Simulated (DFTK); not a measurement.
In2Au under changes of volume

One of the cells (22.907 Å³/atom); the others are scaled copies at fixed shape and fractional positions:

```xyz
3
Lattice="0.0000 3.2510 3.2510 3.2510 0.0000 3.2510 3.2510 3.2510 0.0000" Properties=species:S:1:pos:R:3 pbc="T T T"
Au    0.0000    0.0000    0.0000
In    4.8765    4.8765    4.8765
In    1.6255    1.6255    1.6255
```

- Program: DFTK 0.8.2
- Functional: PBEsol
- Potentials or basis: dojo.nc.sr.pbesol.v0_4_1.standard.upf (PBEsol)
- Cutoff: 1034 eV
- k mesh: 7 × 7 × 7
- Occupations: fermi-dirac, width 0.05 eV
- Spin: no spin polarisation

```tsv
volume (Å³/atom)	energy over the lowest point (meV/atom)	pressure (GPa)
21.532	?	?
21.990	20.90	5.0
22.448	9.48	3.2
22.907	2.88	1.7
23.365	0.00	0.4
23.823	0.38	-0.8
24.281	3.96	-1.9
```

**Question.** What does the run at 21.532 Å³/atom give?

**Answer.** Energy over the lowest point 37.89 meV/atom; pressure 7.1 GPa.

Worked out: A Birch-Murnaghan fit of order 3 (a polynomial in V^(-2/3)) to the other rows has its minimum at 23.51 Å³/atom with B0 = V·E''(V) = 58 GPa and B' = 6.6. It gives 37.37 meV/atom at 21.532 Å³/atom, against the run's 37.89, and -dE/dV = 6.8 GPa, against 7.1.

Energies are extrapolated to zero smearing.

Timing: 7 timed runs behind this (PBEsol single point; inputs of 3 atoms) took 4.5 to 5.7 min of wall time each (median 4.8 min), on one thread of AMD EPYC 7571. Launch command: `julia --threads=1 run.jl`. The hosts were shared, so the times are rough.
